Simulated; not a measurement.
Runs of the program on AgRhO2. Symmetry: R-3m, No. 166, trigonal system. Conventional cell: a = 3.118 Å, b = 3.118 Å, c = 18.999 Å, α = 90.00°, β = 90.00°, γ = 120.00°. Around Ag (site symmetry -3m) lie 2 O at 2.15 Å. Around Rh (site symmetry -3m) lie 6 O at 2.07 Å. O (site symmetry 3m) has 3 Rh at 2.07 Å and 1 Ag at 2.15 Å as nearest neighbours. The cell comes from a database or a generator and needn't be the stable form of this composition.

| share of exact exchange | gap on the mesh (eV) | pressure (GPa) | largest force (eV/Å) |
| --- | --- | --- | --- |
| 0.2 | 2.22 | -7.3 | 0.24 |
| 0.05 | 1.23 | -3.9 | 0.17 |
| 0.15 | (b) | -6.2 | 0.21 |
| 0.1 | (c) | (a) | 0.19 |

Alike in all rows: task single point; level HSE06 form with a typed share of exact exchange; potentials or basis built-in PAW; no spin polarisation; cell as given; k mesh 5 × 5 × 5; cutoff (eV) 420; smearing fermi-dirac 0.05 eV; the mesh is coarse, so values aren't converged.

**Question.** Estimate the missing entries.

**Answer.** (a) -5.1; (b) 1.89; (c) 1.56.

Caveats: all runs use coarse meshes; odd divisions of the mesh miss points on the zone boundary, where band edges often lie, so the gap on the mesh can be too wide; the PAW data sets come from PBE, with cores solved anew for the run's functional, which leaves a small shift of forces and pressure; the thresholds are loose for stress.

A k mesh can miss the band edges, and the runs leave out spin-orbit coupling on Ag, Rh.

Run times: 4 timed runs behind this (inputs of 4 atoms) took 23 to 27 s of wall time each, on 2 threads of Intel Xeon 6975P-C (Granite Rapids). Launch command: `dft run input.yaml --threads 2 --pin off --max-ram 5632MiB --backend cpu --events-out ev --progress --plain --runs-dir out`. The hosts were shared, so the times are rough. The program was a development build.
